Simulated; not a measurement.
# Li2O (Fm-3m), a vibration from a frozen displacement

Computed with an electronic-structure code, DFT PBE, scalar-relativistic, plane waves, PAW. The runs took a 420 eV cutoff, a Γ-centred 8×8×8 mesh and Gaussian smearing (0.05 eV). No spin polarisation. Energies are free energies at this smearing, counted from the undisturbed cell; pressure is positive in compression.

Reference structure (as given, not relaxed at this level; it stands at 0.4 GPa):

```
Li O
1.0
     0.00000    2.30950    2.30950
     2.30950    0.00000    2.30950
     2.30950    2.30950    0.00000
Li O
2 1
Cartesian
  1.1547 1.1547 1.1547
  3.4642 3.4642 3.4642
  0.0000 0.0000 0.0000
```

Every O atom is moved by x along the Cartesian unit vector (0.000, 0.000, 1.000); the cell and all other atoms stay fixed. The cell's volume is 24.64 Å³; the moved atoms weigh 15.999 u together and the others 13.880 u. Some rows repeat others by symmetry and weren't run.

```
  x (Å)  ΔE (meV/cell) total force on the moved atoms along the move (eV/Å) pressure (GPa)
-0.3000         218.35                                                1.4209          4.8216
-0.2625         168.10                                                1.2583          3.8042
-0.2250         124.06                                                1.0892          2.9095
-0.1875          86.47                                                0.9148          2.1431
-0.1500          55.50                                                0.7363          1.5100
-0.1125          31.29                                                0.5547          1.0139
-0.0750          13.93                                                0.3710          0.6575
-0.0375           3.49                                                0.1858          0.4429
 0.0000           0.00                                                0.0000          0.3713
 0.0375           3.49                                               -0.1858          0.4429
 0.0750          13.93                                               -0.3710          0.6575
 0.1125          31.29                                               -0.5547          1.0139
 0.1500          55.50                                               -0.7363          1.5100
 0.1875          86.47                                               -0.9148          2.1431
 0.2250         124.06                                               -1.0892          2.9095
 0.2625         168.10                                               -1.2583          3.8042
 0.3000         218.35                                               -1.4209          4.8216
```

Q: What frequency belongs to this motion?

A: The force constant is k = −dF/dx = 4.955 eV/Å², from the parabola through x = -0.0375, 0 and 0.0375. In every cell the moved atoms swing against the rest, so the mass is μ = m₁m₂/(m₁ + m₂) = 7.432 u, and ν̃ = 521.5 cm⁻¹ × √(|k|/μ) = 426 cm⁻¹. To first order in x, and within 1 %, the force on every atom lies along the move and, within each of the two groups, in proportion to the atom's mass, so this is itself a mode at the zone centre of this cell, taken without macroscopic field (the transverse frequency in a polar insulator).

Q: How far does the harmonic law reach?

A: At x = -0.300 Å, kx²/2 = 222.96 meV against the computed 218.35 meV (-2.1 %): the well is still close to harmonic there.

Q: The pressure changes with x². What does that say about the frequency under compression?

A: With E = k(V)x²/2, k ∝ V^(−2γ) and x scaling with the cell as V^(1/3), P − P0 = −∂E/∂V = (2γ − 2/3) ΔE/V. At x = 0.0750 Å, V(P − P0) = 24.64 × 0.28625 / 160.2 eV = 44.02 meV and ΔE = 13.93 meV, so γ = 1/3 + V(P − P0)/(2ΔE) = 1.91. This is the Grüneisen parameter of the motion under uniform scaling of the cell: shrinking the cell evenly by 1 % in volume raises the frequency by about 1.91 %.

Cost: 9 of the runs behind this (PBE single point; inputs of 3 atoms) needed 0.75 to 2.4 s of wall time each (median 2.4 s), on one thread of Arm Neoverse N1 or Arm Neoverse V1. Launch command: `dft run input.yaml --threads 1 --pin off --max-ram 2560MiB --backend cpu --events-out ev --progress --plain --runs-dir out`. The hosts were shared with other jobs. The program was a development build.
